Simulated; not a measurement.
The system is SiNi3.

```
Ni Si
1.0
     1.29280    0.74640    7.66199
    -1.29280    0.74640    7.66199
     0.00000   -1.49280    7.66199
Ni Si
3 1
Direct
  0.25473 0.25473 0.25473
  0.50000 0.50000 0.50000
  0.74527 0.74527 0.74527
  0.00000 0.00000 0.00000
```

The cell comes from a database or a generator and needn't be the stable form of this composition.

Base run:

| Property | Result |
| --- | --- |
| Program | unnamed code |
| Functional | r2SCAN |
| Potentials or basis | all-electron LAPW, scalar-relativistic |
| Cutoff | 280 eV (chosen from the basis error) |
| Basis error allowed | 0.002 eV/atom |
| k mesh | 12 × 12 × 12 |
| Occupations | fermi-dirac, width 0.05 eV |
| Spin | collinear spin, ferromagnetic start |
| Starting moments | [1.0, 1.0, 1.0, 0.0] μB |

Its results: pressure -3.8 GPa; net moment 1.31 μB per cell; site moments Ni +0.25, +0.89; Si -0.00 μB; largest force 0.007 eV/Å.

Q: The run is repeated on the same cell with these changes: functional from r2SCAN to PBEsol. What comes out?

A: Pressure -6.3 GPa; net moment 0.48 μB per cell; site moments Ni +0.07, +0.36; Si -0.00 μB; largest force 0.060 eV/Å.

Wall times with 4 atoms in the input: PBEsol band structure, 87 s; r2SCAN band structure, 6.3 min. They ran on 4 threads of Arm Neoverse V2. This isn't a like-for-like benchmark. The hosts were shared, so the times are rough. The program was a development build.
